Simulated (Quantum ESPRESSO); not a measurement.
The system is NiPt.

```
Pt Ni
1.0
     2.70994    0.00000    0.00000
     0.00000    2.70994    0.00000
     0.00000    0.00000    3.57832
Pt Ni
1 1
Direct
  0.00000 0.00000 0.00000
  0.50000 0.50000 0.50000
```

The cell comes from a database or a generator and needn't be the stable form of this composition.

```yaml
Program: Quantum ESPRESSO 7.5
Task: relaxation of cell and atoms
Functional: PBEsol
Dispersion: rVV10
Potentials_or_basis: GBRV 1.5 PBEsol
Cutoff: 612 eV
Density_cutoff: 4898 eV
k_mesh: 7 × 7 × 6
Occupations: fermi-dirac, width 0.05 eV
Spin: collinear spin, ferromagnetic start
Starting_moments: "[0.0, 1.0] μB"
```

At the start: pressure -12.0 GPa; volume 13.14 Å³/atom.

Where does the relaxation end?

Over 27 steps the energy falls by 24.2 meV/atom and the volume is 12.51 Å³/atom (-4.8 %); space group P4/mmm (No. 123, to 0.05 Å); moment 1.03 μB per cell.

The path:
```tsv
step	energy change (eV)	largest force (eV/Å)	pressure (GPa)	volume (Å³)
1	0.0000	0.0000	-12.01	26.28
2	-0.0241	0.0000	-8.68	25.89
3	-0.0454	0.0000	-2.37	25.25
4	-0.0378	0.0000	5.55	24.55
5	-0.0392	0.0000	5.07	24.59
6	-0.0416	0.0000	4.16	24.67
7	-0.0443	0.0000	2.91	24.77
8	-0.0465	0.0000	1.42	24.90
9	-0.0476	0.0000	-0.10	25.03
10	-0.0476	0.0000	-1.39	25.15
11	-0.0476	0.0000	-1.36	25.15
12	-0.0477	0.0000	-1.31	25.15
13	-0.0477	0.0000	-1.22	25.14
14	-0.0478	0.0000	-1.12	25.13
15	-0.0478	0.0000	-1.00	25.12
16	-0.0479	0.0000	-0.84	25.10
17	-0.0479	0.0000	-0.68	25.09
18	-0.0480	0.0000	-0.47	25.07
19	-0.0480	0.0000	-0.24	25.05
20	-0.0480	0.0000	0.01	25.03
21	-0.0480	0.0000	0.26	25.01
22	-0.0479	0.0000	0.48	24.99
23	-0.0479	0.0000	0.64	24.97
24	-0.0479	0.0000	0.71	24.97
25	-0.0480	0.0000	0.68	24.97
26	-0.0481	0.0000	0.53	24.99
27	-0.0483	0.0000	0.23	25.01
```

Final structure:
```
Pt Ni
1.0
     2.64871    0.00000    0.00000
     0.00000    2.64871    0.00000
     0.00000    0.00000    3.56508
Pt Ni
1 1
Direct
  0.00000 0.00000 0.00000
  0.50000 0.50000 0.50000
```

Caveat: the k mesh is coarse; rVV10's parameter b was fitted to another functional; pairwise dispersion overbinds metals, which lowers pressure and volume.

The Quantum ESPRESSO run behind this (2 atoms in its input) took 11 min on 2 MPI ranks of Arm Neoverse V2. The host was shared with other jobs, which can slow a run.
